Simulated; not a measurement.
## TiRh: elastic constants with PBEsol

TiRh:

```
Rh Ti
1.0
     2.98800    0.00000    0.00000
     0.00000    2.98800    0.00000
     0.00000    0.00000    3.35000
Rh Ti
1 1
Direct
  0.00000 0.00000 0.00000
  0.50000 0.50000 0.50000
```

```json
{
 "Program": "unnamed code",
 "Task": "elastic constants",
 "Functional": "PBEsol",
 "Potentials or basis": "built-in PAW",
 "Cutoff": "420 eV (not typed: the program's choice for these potentials)",
 "k mesh": "8 × 8 × 8",
 "Occupations": "fermi-dirac, width 0.05 eV",
 "Spin": "no spin polarisation",
 "Atoms under strain": "clamped"
}
```

```
Pressure               : -6.7 GPa
Band gap on the k mesh : none (metal or under the smearing width)
Voigt bulk modulus     : 179 GPa
```

Stress tensor (GPa, compression positive):
```
-7.58  0.00  0.00
 0.00 -7.58  0.00
 0.00  0.00 -4.85
```

Levels at points of the mesh, in eV from the Fermi level:
```tsv
k point	band 12	band 13	band 14	band 15	band 16	band 17
(0.00, 0.00, 0.00)	-2.42	-2.42	-1.75	0.33	1.24	2.55
(0.00, 0.00, -0.50)	-2.24	-2.24	-1.34	-1.24	-0.44	0.79
(0.00, -0.50, 0.00)	-3.02	-2.41	-1.66	-0.92	-0.18	0.61
(0.00, -0.50, -0.50)	-3.12	-1.30	0.11	0.53	0.59	0.79
(-0.50, -0.50, 0.00)	-4.12	-0.43	0.67	1.38	1.38	1.99
(-0.50, -0.50, -0.50)	-2.02	-1.55	-1.55	-0.99	-0.40	2.27
```

Elastic tensor in Voigt notation (GPa, ions clamped, in the Cartesian axes of the cell as first typed):
```
198 141 187   0   0   0
141 198 187   0   0   0
190 190 176   0   0   0
  0   0   0  47   0   0
  0   0   0   0  47   0
  0   0   0   0   0  47
```

It took 14 s on 2 threads of Arm Neoverse V2, with other jobs on the host, peak memory 0.39 GiB.

Caveat: the cell is more than 3 GPa from zero pressure, which shifts response properties; the elastic tensor has a negative eigenvalue, so either the cell is unstable as it stands or the mesh is too thin; the PAW data sets come from PBE, with cores solved anew for the run's functional, which leaves a small shift of forces and pressure.
